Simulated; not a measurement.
# NiTe (P6_3/mmc): one cell under locks on the spin (series 2)

Task: run NiTe (P6_3/mmc) at one cell with the spin set up in several ways. Cell and atoms stay fixed.

Computed with an electronic-structure code (DFT LDA+U (U = 6 eV, J = 0.7 eV on Ni d), plane waves, PAW, unless a step's input says otherwise).

7 further runs of the same task are left out: 7 that didn't finish.

## Step 1: The system as given

The structure is hexagonal, space group P6_3/mmc (No. 194). Conventional cell: a = 3.957 Å, b = 3.957 Å, c = 5.354 Å, α = 90.00°, β = 90.00°, γ = 120.00°. Ni (site symmetry -3m) has 6 Te at 2.65 Å and 2 Ni at 2.68 Å as nearest neighbours. Te (site symmetry -6m2) is surrounded by 6 Ni at 2.65 Å.

Coordinates:

```xyz
8
Lattice="3.9570 0.0000 0.0000 -3.9570 6.8537 0.0000 0.0000 0.0000 5.3540" Properties=species:S:1:pos:R:3 pbc="T T T"
Ni    0.0000    0.0000    0.0000
Ni    0.0000    0.0000    2.6770
Te    0.0000    2.2846    1.3385
Te    1.9785    1.1423    4.0155
Ni   -1.9785    3.4269    0.0000
Ni   -1.9785    3.4269    2.6770
Te   -1.9785    5.7114    1.3385
Te    0.0000    4.5691    4.0155
```

The runs: total moment locked, 6.00 μB per cell; total moment locked, 7.20 μB per cell; total moment locked, 4.00 μB per cell; no spin polarisation; total moment locked at zero, no site moments, 0.00 μB per cell.

An earlier series on this cell reached its lowest free state from «antiferromagnetic start, free», perhaps among other starts.

## Step 2: Total moment locked, 6.00 μB per cell

The input, input.yaml:

```yaml
crystal:
  lattice:
    - [3.95699875, 0.0, 0.0]
    - [-3.95699876, 6.85372288, 0.0]
    - [0.0, 0.0, 5.35399979]
  atoms:
    - { symbol: Ni, position: [0.0, 0.0, 0.0], spin: 1.5 }
    - { symbol: Ni, position: [0.0, 0.0, 0.5], spin: 1.5 }
    - { symbol: Te, position: [0.3333333333, 0.3333333334, 0.25] }
    - { symbol: Te, position: [0.6666666667, 0.1666666666, 0.75] }
    - { symbol: Ni, position: [0.0, 0.5, 0.0], spin: 1.5 }
    - { symbol: Ni, position: [0.0, 0.5, 0.5], spin: 1.5 }
    - { symbol: Te, position: [0.3333333333, 0.8333333333, 0.25] }
    - { symbol: Te, position: [0.6666666667, 0.6666666666, 0.75] }
basis:
  ecutwfc: 420
  ecutrho_ratio: 4
kpoints:
  mp_grid: { grid: [6, 6, 4] }
hamiltonian:
  xc: lda
  hubbard:
    sites:
      - { site: 0, l: d, u: 6.0, j: 0.7, starting_ns: [{ spin: up, occupation_matrix: s0up }, { spin: down, occupation_matrix: s0down }] }
      - { site: 1, l: d, u: 6.0, j: 0.7, starting_ns: [{ spin: up, occupation_matrix: s1up }, { spin: down, occupation_matrix: s1down }] }
      - { site: 4, l: d, u: 6.0, j: 0.7, starting_ns: [{ spin: up, occupation_matrix: s4up }, { spin: down, occupation_matrix: s4down }] }
      - { site: 5, l: d, u: 6.0, j: 0.7, starting_ns: [{ spin: up, occupation_matrix: s5up }, { spin: down, occupation_matrix: s5down }] }
    occupation_matrices:
      s0up:
        matrix:
          - [0.97, 0.0, 0.0, 0.0, 0.0]
          - [0.0, 0.97, 0.0, 0.0, 0.0]
          - [0.0, 0.0, 0.97, 0.0, 0.0]
          - [0.0, 0.0, 0.0, 0.97, 0.0]
          - [0.0, 0.0, 0.0, 0.0, 0.97]
      s0down:
        matrix:
          - [0.97, 0.0, -0.00073, -0.00061, 0.0]
          - [0.0, 0.42266, 0.0, 0.0, -0.46946]
          - [-0.00073, 0.0, 0.4127, -0.46781, 0.0]
          - [-0.00061, 0.0, -0.46781, 0.5773, 0.0]
          - [0.0, -0.46946, 0.0, 0.0, 0.56734]
      s1up:
        matrix:
          - [0.97, 0.0, 0.0, 0.0, 0.0]
          - [0.0, 0.97, 0.0, 0.0, 0.0]
          - [0.0, 0.0, 0.97, 0.0, 0.0]
          - [0.0, 0.0, 0.0, 0.97, 0.0]
          - [0.0, 0.0, 0.0, 0.0, 0.97]
      s1down:
        matrix:
          - [0.97, 0.0, 0.00073, -0.00061, 0.0]
          - [0.0, 0.42266, 0.0, 0.0, 0.46946]
          - [0.00073, 0.0, 0.4127, 0.46781, 0.0]
          - [-0.00061, 0.0, 0.46781, 0.5773, 0.0]
          - [0.0, 0.46946, 0.0, 0.0, 0.56734]
      s4up:
        matrix:
          - [0.97, 0.0, 0.0, 0.0, 0.0]
          - [0.0, 0.97, 0.0, 0.0, 0.0]
          - [0.0, 0.0, 0.97, 0.0, 0.0]
          - [0.0, 0.0, 0.0, 0.97, 0.0]
          - [0.0, 0.0, 0.0, 0.0, 0.97]
      s4down:
        matrix:
          - [0.97, 0.0, -0.00073, -0.00061, 0.0]
          - [0.0, 0.42266, 0.0, 0.0, -0.46946]
          - [-0.00073, 0.0, 0.4127, -0.46781, 0.0]
          - [-0.00061, 0.0, -0.46781, 0.5773, 0.0]
          - [0.0, -0.46946, 0.0, 0.0, 0.56734]
      s5up:
        matrix:
          - [0.97, 0.0, 0.0, 0.0, 0.0]
          - [0.0, 0.97, 0.0, 0.0, 0.0]
          - [0.0, 0.0, 0.97, 0.0, 0.0]
          - [0.0, 0.0, 0.0, 0.97, 0.0]
          - [0.0, 0.0, 0.0, 0.0, 0.97]
      s5down:
        matrix:
          - [0.97, 0.0, 0.00073, -0.00061, 0.0]
          - [0.0, 0.42266, 0.0, 0.0, 0.46946]
          - [0.00073, 0.0, 0.4127, 0.46781, 0.0]
          - [-0.00061, 0.0, 0.46781, 0.5773, 0.0]
          - [0.0, 0.46946, 0.0, 0.0, 0.56734]
    ns_hold: { iters: 8 }
scf:
  occupations: { method: gaussian, width: 0.05 }
  lower_state_search: "off"
  max_iter: 150
output:
  forces: true
  stress: true
  eigenvalues: true
  populations: true
  hubbard:
    sites:
      - { site: 0, l: d }
      - { site: 1, l: d }
      - { site: 4, l: d }
      - { site: 5, l: d }
magnetization:
  spin_polarized: true
  initial_magnetization: 6.0
  spin_locking: { lock_magnetization: hard }
```

The typed matrices put 0.97 on the chosen orbitals and 0.02 on the others, and are held for 8 cycles. The lock stays on to the end, so the result is a constrained state.

The run is started by

```bash
dft run input.yaml --threads 4 --pin off --max-ram 6144MiB --backend cpu --events-out ev --progress --plain --runs-dir out
```

Output:

```text
[... 1 line left out ...]
Warning: RAYON_NUM_THREADS=4 ignored (pool sized by the plan → 4); use --threads N
Ni: projections on atomic orbitals take those of the free atom [Ne] 3s2 3p6 3d8 4s2, of charge +0.00 (hamiltonian.pseudopotentials.projection_atoms); the dataset's partial waves leave at most 1.6e-6 of an orbital's norm unspanned inside its sphere
Te: projections on atomic orbitals take those of the free atom [Kr] 4d10 5s2 5p4, of charge +0.00 (hamiltonian.pseudopotentials.projection_atoms); the dataset's partial waves leave at most 7.8e-6 of an orbital's norm unspanned inside its sphere
Engine: dft, aarch64-unknown-linux-gnu
Pseudopotentials: kind: paw
Pseudopotential: Ni, paw, valence charge 18, recommended cutoff 420 eV (normal), Ni.paw
Pseudopotential: Te, paw, valence charge 16, recommended cutoff 420 eV (normal), Te.paw
Functional definition: SPW92
  exchange = slater_x
  correlation = pw_c
Crystal: 8 atoms, lattice volume = 145.201 Å³
Basis set: ecut = 420 eV, 2819 PW (Γ)
Bands: 86, of which v1, the nominal top of the filled ones, is band 68 counted from 1 (67 counted from 0)
Symmetry: 16 space group operations
Space group: P63/mmc (ITA 194), of the structure as read, at distance tolerance 5.3e-5 Å
Magnetic group: BNS 194.263 (UNI 1493), of the structure as read, at distance tolerance 5.3e-5 Å
k-points: 48 of 144
Non-local potential: Ni, projectors of the file, l = 0: 3, l = 1: 2, l = 2: 3, l = 3: 1
Non-local potential: Te, projectors of the file, l = 0: 2, l = 1: 2, l = 2: 2, l = 3: 2
PAW form: soft (Blöchl's): semilocal exchange-correlation on the pseudo side does not see the compensation charge
PAW frozen core: Ni, regenerated for the run's functional, and the local potential with it (the file was generated under x = pbe(κ = 0.804, μ = 0.2195149727645171), c = pbe(β = 0.06672455060314922))
PAW frozen core: Te, regenerated for the run's functional, and the local potential with it (the file was generated under x = pbe(κ = 0.804, μ = 0.2195149727645171), c = pbe(β = 0.06672455060314922))
PAW one-centre angular grid: Ni, 590 points (default); XC on 64 Gauss nodes
PAW one-centre angular grid: Te, 590 points (default); XC on 64 Gauss nodes
Initial density: superposition of atomic densities (chi_scale 0.1, normalization cell)
Starting moments: Σ|m| = 6 μB on 4 of 8 sites
Initial wavefunctions: pseudopotential atomic-orbital guess
Functional: x = slater, c = lda
SCF iter   1: F=—  HF=-50390.757391 eV  |F-HF|=—  |Δ(HF+E_count)|=         —  Δρ=6.70e-2 (↑2.63e-2 ↓6.70e-2)  dr2=8.60e0  dr2_m=8.88e-1  M=6.000 μB ∫|m|=6.001 μB  β_m=0.30  ethr=3.10e-3  ⟨swp⟩=5.8  Hψ=28986  notcnv=0  defer=210
preconditioner: auto → Kerker (q_TF=auto, 2.699 Å⁻¹)  [metal: Δε(μ)=0.003 eV  Ē_g=10.197 eV  σ=0.050 eV  W_gap=0.03  n_scr=50 (ndim 8)  ℏωp=24.7 eV  f_vac=0.000  D(μ)=9.12/eV (n_scr^D=82)]
spin=Collinear: Kerker preconditioning applied to the charge; magnetization (m = ρ↑ − ρ↓) channel mixes plain (no charge-response kernel on spin).
SCF iter   2: F=—  HF=-50389.977270 eV  |F-HF|=—  |Δ(HF+E_count)|=   7.80e-1  Δρ=3.80e-2 (↑8.24e-3 ↓3.80e-2)  dr2=1.07e0  dr2_m=4.73e-1  M=6.000 μB ∫|m|=6.006 μB  β_m=0.38  ethr=3.10e-3  ⟨swp⟩=2.3  Hψ=12829  notcnv=0  defer=1014
SCF iter   3: F=—  HF=-50389.954925 eV  |F-HF|=—  |Δ(HF+E_count)|=   2.23e-2  Δρ=2.17e-2 (↑8.56e-3 ↓2.17e-2)  dr2=7.43e-1  dr2_m=1.36e-1  M=6.000 μB ∫|m|=6.008 μB  β_m=0.48  ethr=7.87e-4  ⟨swp⟩=2.0  Hψ=11403  notcnv=0  defer=1024
SCF iter   4: F=—  HF=-50389.875243 eV  |F-HF|=—  |Δ(HF+E_count)|=   7.97e-2  Δρ=5.96e-3 (↑2.47e-3 ↓5.96e-3)  dr2=6.64e-2  dr2_m=1.09e-2  M=6.000 μB ∫|m|=6.029 μB  β_m=0.74  ethr=5.47e-4  ⟨swp⟩=2.3  Hψ=9696  notcnv=0  defer=1027
SCF iter   5: F=—  HF=-50389.870972 eV  |F-HF|=—  |Δ(HF+E_count)|=   4.27e-3  Δρ=1.81e-3 (↑8.81e-4 ↓1.81e-3)  dr2=8.88e-3  dr2_m=1.10e-3  M=6.000 μB ∫|m|=6.031 μB  β_m=0.82  ethr=4.88e-5  ⟨swp⟩=2.3  Hψ=12189  notcnv=0  defer=1016
SCF iter   6: F=—  HF=-50389.869279 eV  |F-HF|=—  |Δ(HF+E_count)|=   1.69e-3  Δρ=6.70e-4 (↑3.82e-4 ↓6.70e-4)  dr2=1.01e-3  dr2_m=4.80e-5  M=6.000 μB ∫|m|=6.031 μB  β_m=0.91  ethr=6.53e-6  ⟨swp⟩=2.0  Hψ=10202  notcnv=0  defer=1016
SCF iter   7: F=—  HF=-50389.869562 eV  |F-HF|=—  |Δ(HF+E_count)|=   2.83e-4  Δρ=5.78e-4 (↑2.39e-4 ↓5.78e-4)  dr2=7.06e-4  dr2_m=4.34e-5  M=6.000 μB ∫|m|=6.031 μB  β_m=0.93  ethr=7.42e-7  ⟨swp⟩=1.1  Hψ=7260  notcnv=0  defer=1016
SCF iter   8: F=—  HF=-50389.869430 eV  |F-HF|=—  |Δ(HF+E_count)|=   1.31e-4  Δρ=9.69e-5 (↑4.13e-5 ↓9.69e-5)  dr2=7.10e-6  dr2_m=5.41e-6  M=6.000 μB ∫|m|=6.032 μB  β_m=0.96  ethr=5.19e-7  ⟨swp⟩=2.0  Hψ=9574  notcnv=0  defer=1016
SCF iter   9: F=—  HF=-50389.869433 eV  |F-HF|=—  |Δ(HF+E_count)|=   2.46e-6  Δρ=2.06e-5 (↑4.78e-6 ↓2.06e-5)  dr2=4.59e-7  dr2_m=1.63e-7  M=6.000 μB ∫|m|=6.032 μB  β_m=0.96  ethr=5.22e-9  ⟨swp⟩=2.0  Hψ=12355  notcnv=0  defer=1016
Mixer restart at iter 9: flushing history
[... 9 lines left out ...]
SCF iter  19: F=—  HF=-50393.419600 eV  |F-HF|=—  |Δ(HF+E_count)|=   1.42e-3  Δρ=5.89e-4 (↑2.49e-4 ↓5.89e-4)  dr2=1.85e-4  dr2_m=1.42e-4  M=6.000 μB ∫|m|=6.000 μB  β_m=0.80  ethr=3.38e-10  ⟨swp⟩=6.1  Hψ=41834  notcnv=0  defer=1065
SCF iter  20: F=—  HF=-50393.420012 eV  |F-HF|=—  |Δ(HF+E_count)|=   4.12e-4  Δρ=6.44e-4 (↑1.77e-4 ↓6.44e-4)  dr2=3.42e-4  dr2_m=1.25e-4  M=6.000 μB ∫|m|=6.000 μB  β_m=0.90  ethr=3.38e-10  ⟨swp⟩=3.6  Hψ=23740  notcnv=0  defer=1057
SCF iter  21: F=—  HF=-50393.420600 eV  |F-HF|=—  |Δ(HF+E_count)|=   5.88e-4  Δρ=7.60e-4 (↑1.02e-4 ↓7.60e-4)  dr2=2.33e-4  dr2_m=1.91e-4  M=6.000 μB ∫|m|=6.000 μB  β_m=0.95  ethr=3.38e-10  ⟨swp⟩=3.6  Hψ=20577  notcnv=0  defer=1057
SCF iter  22: F=—  HF=-50393.421187 eV  |F-HF|=—  |Δ(HF+E_count)|=   5.87e-4  Δρ=8.91e-4 (↑7.77e-5 ↓8.91e-4)  dr2=2.77e-4  dr2_m=2.66e-4  M=6.000 μB ∫|m|=6.000 μB  β_m=0.97  ethr=3.38e-10  ⟨swp⟩=3.3  Hψ=20362  notcnv=0  defer=1057
SCF iter  23: F=—  HF=-50393.419613 eV  |F-HF|=—  |Δ(HF+E_count)|=   1.57e-3  Δρ=4.53e-4 (↑3.58e-5 ↓4.53e-4)  dr2=7.26e-5  dr2_m=6.86e-5  M=6.000 μB ∫|m|=6.000 μB  β_m=0.99  ethr=3.38e-10  ⟨swp⟩=4.0  Hψ=24037  notcnv=0  defer=1057
SCF iter  24: F=—  HF=-50393.419264 eV  |F-HF|=—  |Δ(HF+E_count)|=   3.49e-4  Δρ=3.06e-4 (↑2.00e-5 ↓3.06e-4)  dr2=3.25e-5  dr2_m=3.12e-5  M=6.000 μB ∫|m|=6.000 μB  β_m=0.99  ethr=3.38e-10  ⟨swp⟩=3.5  Hψ=20511  notcnv=0  defer=1057
SCF iter  25: F=—  HF=-50393.418961 eV  |F-HF|=—  |Δ(HF+E_count)|=   3.03e-4  Δρ=4.27e-5 (↑3.42e-6 ↓4.27e-5)  dr2=1.42e-6  dr2_m=5.69e-7  M=6.000 μB ∫|m|=6.000 μB  β_m=1.00  ethr=3.38e-10  ⟨swp⟩=3.9  Hψ=22171  notcnv=0  defer=1057
SCF iter  26: F=—  HF=-50393.418961 eV  |F-HF|=—  |Δ(HF+E_count)|=   2.13e-7  Δρ=1.80e-5 (↑5.40e-6 ↓1.80e-5)  dr2=2.05e-7  dr2_m=9.40e-8  M=6.000 μB ∫|m|=6.000 μB  β_m=1.00  ethr=3.38e-10  ⟨swp⟩=2.9  Hψ=15340  notcnv=0  defer=1057
SCF iter  27: F=—  HF=-50393.418962 eV  |F-HF|=—  |Δ(HF+E_count)|=   7.02e-7  Δρ=1.62e-5 (↑3.69e-6 ↓1.62e-5)  dr2=3.68e-7  dr2_m=5.92e-8  M=6.000 μB ∫|m|=6.000 μB  β_m=1.00  ethr=1.51e-10  ⟨swp⟩=2.1  Hψ=11973  notcnv=0  defer=1057
SCF iter  28: F=-50393.418962 eV  HF=-50393.418962 eV  |F-HF|=1.65e-9  |Δ(HF+E_count)|=   2.46e-8  Δρ=6.22e-6 (↑6.65e-7 ↓6.22e-6)  dr2=3.43e-8  dr2_m=1.19e-8  M=6.000 μB ∫|m|=6.000 μB  ethr=7.35e-11  ⟨swp⟩=10.3  Hψ=40925  notcnv=0
The SCF converged. Along the directions that its mixing steps explored, a Ritz value of the dielectric operator 1 − χ₀K read negative at each of the last 4 readings (its real part and the size of its imaginary part sum to between -0.23 and -0.23).
SCF 1 converged in 28 iterations: F = -50393.418962 eV  dr2 = 3.43e-8
No search for a lower state was made along the close's negative reading: the deck asks for none (scf.lower_state_search: off) (following: asked_to_warn; scf.lower_state_search in the input reference).
SCF converged after 28 iterations
Magnetization: 6.0000 μB (71.0000 up, 65.0000 down)
Absolute magnetization: 6.0006 μB (∫|ρ↑−ρ↓|, with the PAW one-centre terms)
Spin contamination: 0.0931 ħ² per cell (⟨S²⟩ above its minimum at these occupations)
Per-site moments (μB) at R_I (Å): [(1.0491105893728534, 1.0922188219621782), (1.0491105893728525, 1.0922188219621782), (0.2340552512645515, 1.0922188219621782), (0.2340552512645519, 1.0922188219621782), (1.0491105893728534, 1.0922188219621782), (1.0491105893728525, 1.0922188219621782), (0.23405525126455148, 1.0922188219621782), (0.23405525126455182, 1.0922188219621782)]
Free energy (F): -50393.418962 eV
Harris-Foulkes:  -50393.418962 eV  (|F-HF|=1.65e-9)
Internal energy: -50393.409985 eV  (E = F + TS)
E sigma→0 (E₀):  -50393.414474 eV
Entropy (-TS):   -0.008977 eV (-1.122 meV/atom)
Fermi energy:    14.529228 (↑ 15.183651, ↓ 13.874805) eV
--- Per-component energies (eV) ---
  E_band       = -2162.316385
  E_kinetic    = 1876.174404
  E_local      = -20636.281413  (includes V_loc(G=0)·N_el)
  E_nonlocal   = 1376.964852
  E_hartree    = 9923.911038
  E_xc         = -835.399712
  E_vxc        = -859.760123  (∫ρ·V_xc dr)
  E_hubbard    = 6.911297  (on-site DFT+U / exact-exchange correction)
  E_vhub       = -79.999038  (the Hubbard potential's part of the band-sum identity)
  E_paw        = -24324.301504  (= ΣΔE_a)
  E_vpaw       = -3687.213647  (= ΣTr[D̂ρ^β])
  E_aug_tail   = 0.001160  (compensation charges beyond the density's cutoff)
  E_ewald      = -17785.841234
  E_core_change = 4.451127  (= ΣΔE_core)
  E_smearing   = -0.008977  (= −TS)
  E_closure    = -0.000000  (closes the sum)
  Σ components = -50393.418962   (vs F -50393.418962, Δ=0.00e0)
--- DFT+U+J on-site energies (Liechtenstein; fll double counting; per corrected site; eV) ---
  site 0 (l=d): U=6.0000  J=0.7000  Tr N=8.8511  E_int=199.428592  E_dc=197.700768  E_U=1.727824
  site 1 (l=d): U=6.0000  J=0.7000  Tr N=8.8511  E_int=199.428592  E_dc=197.700768  E_U=1.727824
  site 4 (l=d): U=6.0000  J=0.7000  Tr N=8.8511  E_int=199.428592  E_dc=197.700768  E_U=1.727824
  site 5 (l=d): U=6.0000  J=0.7000  Tr N=8.8511  E_int=199.428592  E_dc=197.700768  E_U=1.727824
--- Specified on-site occupations, and those of the state reported ---
  electrons in the specified blocks: 31.2000 specified, 35.4045 found
  site 1 (l=d) ↓: largest change of an orbital's occupation 0.5014; electrons 2.9500 specified, 3.9457 found; spectral distance 0.7038
  site 4 (l=d) ↓: largest change of an orbital's occupation 0.5014; electrons 2.9500 specified, 3.9457 found; spectral distance 0.7038
  site 5 (l=d) ↓: largest change of an orbital's occupation 0.5014; electrons 2.9500 specified, 3.9457 found; spectral distance 0.7038
  site 0 (l=d) ↓: largest change of an orbital's occupation 0.5014; electrons 2.9500 specified, 3.9457 found; spectral distance 0.7038
  site 1 (l=d) ↑: largest change of an orbital's occupation 0.0156; electrons 4.8500 specified, 4.9054 found; spectral distance 0.0261
  site 5 (l=d) ↑: largest change of an orbital's occupation 0.0156; electrons 4.8500 specified, 4.9054 found; spectral distance 0.0261
  site 4 (l=d) ↑: largest change of an orbital's occupation 0.0156; electrons 4.8500 specified, 4.9054 found; spectral distance 0.0261
  site 0 (l=d) ↑: largest change of an orbital's occupation 0.0156; electrons 4.8500 specified, 4.9054 found; spectral distance 0.0261
--- Forces (eV/Å), atoms counted from 1 ---
  atom   1  Ni     0.00000000    -0.00000000    -0.00000000
  atom   2  Ni     0.00000000    -0.00000000    -0.00000000
  atom   3  Te    -0.00000000     0.00909473    -0.00000000
  atom   4  Te     0.00000000    -0.00909473     0.00000000
  atom   5  Ni     0.00000000     0.00000000     0.00000000
  atom   6  Ni     0.00000000     0.00000000     0.00000000
  atom   7  Te    -0.00000000     0.00909473    -0.00000000
  atom   8  Te     0.00000000    -0.00909473     0.00000000
  max |Σ_I F_I| component: 1.73e-18 eV/Å
--- Stress (GPa, compression-positive) ---
        2.836356       0.000000      -0.000000
        0.000000       2.613362      -0.000000
       -0.000000      -0.000000       4.282769
  P = ⅓ Tr σ = 3.2442 GPa (32.442 kbar)
--- Band table (eV; the first three rows and the last of 96) ---
[... 4 lines left out ...]
Occupation matrices written to <dir>
--- Löwdin populations: 8 sites ---
  site symbol       q [e]    m [muB]
     0     Ni     17.5241     0.9717
     1     Ni     17.5241     0.9717
     2     Te     16.2420     0.5006
     3     Te     16.2420     0.5006
     4     Ni     17.5241     0.9717
     5     Ni     17.5241     0.9717
     6     Te     16.2420     0.5006
     7     Te     16.2420     0.5006
  spilling = 0.006878 (of n_electrons = 136.000000)
--- Occupation matrices: 4 shells (run DFT+U table (all-electron-ortho-atomic); ε = 1.46e-2) ---
  Ni0 d_3D: site group D3d (-3m); on the run's cell C2h (2/m)
  Ni0 d_3D up     Tr n = 4.9054  λ = 0.977 0.978 0.979 0.986 0.986  [5× z2 0.20 Eg(0.80)/Ag(0.60)]
  Ni0 d_3D dn     Tr n = 3.9457  λ = 0.515 0.521 0.962 0.974 0.974  [2× xz 0.30 Eg(1.00)/Ag(0.50) | 3× z2 0.33 Eg(0.67)/Ag(0.67)]
  specified occupation → Ni0 d_3D up: matrix, ‖Δ‖_F = 0.0261, Tr Δ = -0.0554, displaced = 0.0277, d_λ = 0.0261; orbital distance = 0.0000
  specified occupation → Ni0 d_3D dn: matrix, ‖Δ‖_F = 0.7046, Tr Δ = -0.9957, displaced = 0.5061, d_λ = 0.7038; orbital distance = 0.0485
  Ni1 d_3D: site group D3d (-3m); on the run's cell C2h (2/m)
  Ni1 d_3D up     Tr n = 4.9054  λ = 0.977 0.978 0.979 0.986 0.986  [5× z2 0.20 Eg(0.80)/Ag(0.60)]
  Ni1 d_3D dn     Tr n = 3.9457  λ = 0.515 0.521 0.962 0.974 0.974  [2× xz 0.30 Eg(1.00)/Ag(0.50) | 3× z2 0.33 Eg(0.67)/Ag(0.67)]
  specified occupation → Ni1 d_3D up: matrix, ‖Δ‖_F = 0.0261, Tr Δ = -0.0554, displaced = 0.0277, d_λ = 0.0261; orbital distance = 0.0000
  specified occupation → Ni1 d_3D dn: matrix, ‖Δ‖_F = 0.7046, Tr Δ = -0.9957, displaced = 0.5061, d_λ = 0.7038; orbital distance = 0.0485
  Ni4 d_3D: site group D3d (-3m); on the run's cell C2h (2/m)
  Ni4 d_3D up     Tr n = 4.9054  λ = 0.977 0.978 0.979 0.986 0.986  [5× z2 0.20 Eg(0.80)/Ag(0.60)]
  Ni4 d_3D dn     Tr n = 3.9457  λ = 0.515 0.521 0.962 0.974 0.974  [2× xz 0.30 Eg(1.00)/Ag(0.50) | 3× z2 0.33 Eg(0.67)/Ag(0.67)]
  specified occupation → Ni4 d_3D up: matrix, ‖Δ‖_F = 0.0261, Tr Δ = -0.0554, displaced = 0.0277, d_λ = 0.0261; orbital distance = 0.0000
  specified occupation → Ni4 d_3D dn: matrix, ‖Δ‖_F = 0.7046, Tr Δ = -0.9957, displaced = 0.5061, d_λ = 0.7038; orbital distance = 0.0485
  Ni5 d_3D: site group D3d (-3m); on the run's cell C2h (2/m)
  Ni5 d_3D up     Tr n = 4.9054  λ = 0.977 0.978 0.979 0.986 0.986  [5× z2 0.20 Eg(0.80)/Ag(0.60)]
  Ni5 d_3D dn     Tr n = 3.9457  λ = 0.515 0.521 0.962 0.974 0.974  [2× xz 0.30 Eg(1.00)/Ag(0.50) | 3× z2 0.33 Eg(0.67)/Ag(0.67)]
  specified occupation → Ni5 d_3D up: matrix, ‖Δ‖_F = 0.0261, Tr Δ = -0.0554, displaced = 0.0277, d_λ = 0.0261; orbital distance = 0.0000
  specified occupation → Ni5 d_3D dn: matrix, ‖Δ‖_F = 0.7046, Tr Δ = -0.9957, displaced = 0.5061, d_λ = 0.7038; orbital distance = 0.0485
  Tr n, λ and their labels are of the run-group-symmetrised matrices; stabiliser: 16 of 32 elements of G0×{1,Θ} (closed), max defect 3.0e-15 at τ = 3.1e-3
```

Caution: the run may have ended on a state that is not the lowest.

Wall time 79 s (4 threads of Arm Neoverse V2, shared host); peak memory 1.3 GiB.

Result: no gap, pressure 3.2 GPa, moments in spheres Ni 1.05; Te 0.23 μB, largest force component 0.01 eV/Å, 16 symmetry operations imposed. It flags that the state may be a saddle point.

The shells' filling, with natural orbitals sorted by occupation:

| shell | channel | electrons | over 0.8 | 0.2 to 0.8 | under 0.2 |
| --- | --- | --- | --- | --- | --- |
| Ni 3d (atom 1) | up | 4.91 | 5 | 0 | 0 |
| Ni 3d (atom 1) | down | 3.95 | 3 | 2 | 0 |

[end of part 1 of 3]
